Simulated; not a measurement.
Calculated with an electronic-structure code: TiMnO3, relaxation

Launch command:

```bash
dft run input.yaml --threads 2 --pin off --max-ram 4096MiB --backend cpu --events-out ev --progress --plain --runs-dir out
```

Input:

```yaml
crystal:
  lattice:
    - [2.53888112, 1.4658276, 4.70552212]
    - [-2.53888112, 1.4658276, 4.70552212]
    - [0.0, -2.93164532, 4.70552212]
  atoms:
    - { symbol: Mn, position: [0.3602, 0.3602, 0.3602], spin: 4.5 }
    - { symbol: Mn, position: [0.6398, 0.6398, 0.6398], spin: -4.5 }
    - { symbol: Ti, position: [0.1478, 0.1478, 0.1478], spin: 1.0 }
    - { symbol: Ti, position: [0.8522, 0.8522, 0.8522], spin: -1.0 }
    - { symbol: O, position: [0.5626, 0.9518, 0.2134] }
    - { symbol: O, position: [0.2134, 0.5626, 0.9518] }
    - { symbol: O, position: [0.9518, 0.2134, 0.5626] }
    - { symbol: O, position: [0.4374, 0.0482, 0.7866] }
    - { symbol: O, position: [0.7866, 0.4374, 0.0482] }
    - { symbol: O, position: [0.0482, 0.7866, 0.4374] }
kpoints:
  mp_grid: { grid: [4, 4, 4], shift: [0, 0, 0] }
magnetization:
  spin_polarized: true
scf:
  occupations: { method: cold, width: 0.1093 }
  lower_state_search: "off"
hamiltonian:
  pseudopotentials: { kind: paw }
  xc: pbe
  hubbard:
    projectors: all-electron-ortho-atomic
    sites:
      - { species: Mn, l: d, u_eff: 5.55 }
      - { species: Ti, l: d, u_eff: 6.54 }
basis:
  ecutwfc: 420
  fft_grid_basis: typed
relax:
  max_steps: 60
  f_tol: 0.03
output:
  forces: true
  stress: true
  eigenvalues: true
  bader: true
  populations: true
  elf: true
  write_potential: true
  volumetric_format: npy
  dos:
    e_range: [-12, 8]
    de: 0.05
    projected: { site_lists: { Mn: [Mn], O: [O], Ti: [Ti] } }
checkpoint:
  read: saved_state
```

Origin of the cell: a database entry, scaled a little.

The saved state is a converged single point of the same cell, with its larger moments on Mn1 up, Mn2 down.

Steps:

```json
{"step": "1", "ΔF (meV/atom)": "0.0", "max force component (eV/Å)": "0.661", "SCF iterations": "10", "step was": "accepted"}
{"step": "2", "ΔF (meV/atom)": "-8.0", "max force component (eV/Å)": "0.460", "SCF iterations": "5", "step was": "accepted"}
{"step": "3", "ΔF (meV/atom)": "-9.5", "max force component (eV/Å)": "0.253", "SCF iterations": "4", "step was": "accepted"}
{"step": "4", "ΔF (meV/atom)": "-9.9", "max force component (eV/Å)": "0.075", "SCF iterations": "4", "step was": "accepted"}
{"step": "5", "ΔF (meV/atom)": "-10.0", "max force component (eV/Å)": "0.038", "SCF iterations": "6", "step was": "accepted"}
{"step": "6", "ΔF (meV/atom)": "-10.0", "max force component (eV/Å)": "0.011", "SCF iterations": "5", "step was": "accepted"}
```

Before:

Space group R-3 (No. 148); the run's cell has a = 5.544 Å, b = 5.544 Å, c = 5.544 Å, α = 54.51°, β = 54.51°, γ = 54.51°. Shortest distances: O–Ti 1.85 Å, Mn–O 2.08 Å, O–O 2.52 Å, Ti–Ti 2.98 Å, Mn–Ti 3.00 Å, Mn–Mn 3.03 Å.

The relaxed structure.

Space group R-3 (No. 148); the run's cell has a = 5.544 Å, b = 5.544 Å, c = 5.544 Å, α = 54.51°, β = 54.51°, γ = 54.51°. Shortest distances: O–Ti 1.89 Å, Mn–O 2.07 Å, O–O 2.56 Å, Ti–Ti 2.97 Å, Mn–Ti 2.98 Å, Mn–Mn 3.03 Å.

```yaml
crystal:
  lattice:
    - [2.53888, 1.46583, 4.70552]
    - [-2.53888, 1.46583, 4.70552]
    - [0.00000, -2.93165, 4.70552]
  atoms:
    - { symbol: Mn, position: [0.36078, 0.36078, 0.36078] }
    - { symbol: Mn, position: [0.63922, 0.63922, 0.63922] }
    - { symbol: Ti, position: [0.14978, 0.14978, 0.14978] }
    - { symbol: Ti, position: [0.85022, 0.85022, 0.85022] }
    - { symbol: O, position: [0.55968, 0.95707, 0.21647] }
    - { symbol: O, position: [0.21647, 0.55968, 0.95707] }
    - { symbol: O, position: [0.95707, 0.21647, 0.55968] }
    - { symbol: O, position: [0.44032, 0.04293, 0.78353] }
    - { symbol: O, position: [0.78353, 0.44032, 0.04293] }
    - { symbol: O, position: [0.04293, 0.78353, 0.44032] }
```

```
Free energy lowered by                                  : 10.0 meV/atom
Final pressure                                          : 18.15 GPa
Relaxation steps listed                                 : 6
Site moments at the end (small spheres, which read low) : Mn1 +4.1, Mn2 -4.1 μB
Total moment                                            : 0.00 μB
```

Caveats: the SCF threshold is looser than advised for a stress; the magnetic state was chosen at the start cell and may not be the lowest after relaxing; the relaxation held the start's symmetry, so the end may be a saddle point.

It ran for 63 s on 2 threads of Intel(R) Xeon(R) 6975P-C (Granite Rapids), with other jobs on the host, peak memory 0.58 GiB, from a saved density.
